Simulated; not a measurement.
What DFT gives for NaScO2

```
Na Sc O
1.0
     3.16728    0.00000    0.00000
    -1.58364    2.74294    0.00000
     0.00000   -1.82863    5.42551
Na Sc O
1 1 2
Direct
  0.50000 0.00000 0.50000
  0.00000 0.00000 0.00000
  0.26200 0.52400 0.78600
  0.73800 0.47600 0.21400
```

Level: PBE, no spin polarisation; 420 eV; 10×10×10 Γ-centred mesh; fermi-dirac occupations (width 0.1 eV); the program, fixed geometry.

Stress: The pressure is -0.8 GPa (compression positive), so with the atoms held at these fractions the cell would first shrink; the forces are large, so a full relaxation may end otherwise. The principal stresses -1.9, -0.3, -0.3 GPa differ, so its shape would change too.
Electronic structure: The gap is 3.77 eV, indirect (the least direct gap found is 4.44 eV).
Charges: Bader charges in e: Na +0.85, Sc +1.97, O -1.41. In the mean Sc gives up most and O takes most.
Forces: The largest is on O3 (and as large on other atoms): 0.84 eV/Å, components (0.00, 0.00, 0.84). It makes 58° with the line to a nearest neighbour, Sc2 at 2.17 Å.
Contacts: Sc–O at 2.17 Å: least valence density 0.44 e/Å³ and ELF 0.15 there. Na–O at 2.40 Å: least valence density 0.13 e/Å³ and ELF 0.03 there, a closed-shell (ionic or weak) contact. Both are smooth PAW fields, read partly inside the augmentation spheres.
Band edges: Within 0.7 eV of the edges, the states project mainly on O p (95 %) below the gap and on Sc d (84 %) and O p (12 %) above it.
Formation energy: -2.83 eV an atom against the elements' usual phases (free molecules for gases, crystals otherwise, with no correction for O₂ or N₂), so it is bound against them; other compounds may still compete. Relaxing would lower it.

Origin: a database entry at a rescaled volume.

Time and hardware: the run behind this (4 atoms in its input) took 27 s of wall time on one thread (processor not recorded). The program was a development build.
